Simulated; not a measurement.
## MnSe: hydrostatic pressure series

The calculation used DFT PBEsol, scalar-relativistic, plane waves, PAW. Run with 420 eV cutoff, 12×12×12 k-mesh, Gaussian smearing of 0.10 eV, collinear spin.

Reference structure (relaxed):

```xyz
2
Lattice="0.0000 2.9056 2.9056 2.9056 0.0000 2.9056 2.9056 2.9056 0.0000" Properties=species:S:1:pos:R:3 pbc="T T T"
Mn    0.0000    0.0000    0.0000
Se    4.3585    4.3585    4.3585
```

Cell and atoms are relaxed at each pressure within the symmetry of the start, at zero temperature, so transitions that lower the symmetry aren't seen. The k-mesh given is that at zero pressure and may differ at others. a, b and c are the lengths of the cell vectors above.

Starting moments were lost in some runs.

```
P (GPa) V (Å³/atom) V/V0  a (Å) b (Å) c (Å)
     -1        25.15  1.025  4.144  4.144  4.144
      0        24.53  1.000  4.109  4.109  4.109
      1        23.89  0.974  4.073  4.073  4.073
      4        22.25  0.907  3.978  3.978  3.978
     12        19.16  0.781  3.784  3.784  3.784
     25        15.39  0.627  3.517  3.517  3.517
     50        14.02  0.571  3.410  3.410  3.410
     90        12.62  0.514  3.292  3.292  3.292
```

(1) Does one equation of state fit all points?

Answers

(1) No: a third-order Birch–Murnaghan curve misses by up to 6.7 GPa, so the compression isn't smooth over this range.

This zinc-blende form isn't the usual stable structure of the compound.

Cost: 8 of the runs behind this (inputs of 2 atoms) needed 22 s to 3.3 min of wall time each (median 83 s), on 1 to 4 threads of Arm Neoverse V1. For example: PBEsol cell relaxation, 22 s on 4 threads. Launch command of the longest: `dft run input.yaml --threads 1 --pin off --max-ram 2560MiB --backend cpu --events-out ev --progress --plain --runs-dir out`. The hosts were shared, so the times are rough. The program was a development build.
